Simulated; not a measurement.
# SnAs: the cost of one run

Program: an electronic-structure code. Level of theory: DFT PBE, scalar-relativistic, plane waves, PAW. These are calculated values, not measurements.

The COD entry's cell or inner coordinates are ideal or old and differ from later refinements, so a difference from it is no clean test against experiment.

1 further run of the same task is left out (set aside as unsound or not needed).

### Step 1. The starting structure

Symmetry: Fm-3m, No. 225, cubic system. The conventional cell has a = 5.681 Å, b = 5.681 Å, c = 5.681 Å, α = 90.00°, β = 90.00°, γ = 90.00°. Sn (site symmetry m-3m) has 6 As at 2.84 Å as nearest neighbours. Around As (site symmetry m-3m) lie 6 Sn at 2.84 Å.

As a file:

```
CELL_PARAMETERS angstrom
0.00000 2.84050 2.84050
2.84050 0.00000 2.84050
2.84050 2.84050 0.00000
ATOMIC_POSITIONS crystal
Sn 0.00000 0.00000 0.00000
As 0.50000 0.50000 0.50000
```

The structure comes from the Crystallography Open Database.

### Step 2. A distortion of lower symmetry

Against the listed cell: strain xx, yy, zz, yz, xz, xy = +0.5, +0.1, -0.3, +0.0, +1.0, +0.0 %; atoms moved by 0.10 Å root mean square, at most 0.10 Å.

File input.yaml:

```yaml
crystal:
  lattice:
    - [0.028405, 2.843652955, 2.831893285]
    - [2.88401646, 0.0, 2.860298285]
    - [2.85561146, 2.843652955, 0.028405]
  atoms:
    - { symbol: Sn, position: [-0.0093507014, -0.0230708223, 0.0093507014] }
    - { symbol: As, position: [0.5093507014, 0.5230708223, 0.4906492986] }
basis:
  ecutwfc: 420
kpoints:
  mp_grid: { grid: [12, 12, 12] }
hamiltonian:
  xc: pbe
scf:
  occupations: { method: gaussian, width: 0.1 }
output:
  forces: true
  stress: true
  eigenvalues: true
```

Run with:

```bash
$ dft run input.yaml --threads 1 --pin off --max-ram 1331MiB --backend cpu --events-out ev --progress --plain --runs-dir out
```

Q: Estimate wall time and peak memory on 1 thread of an Arm CPU, shared host.

About 43 s, with a peak of 0.66 GiB.
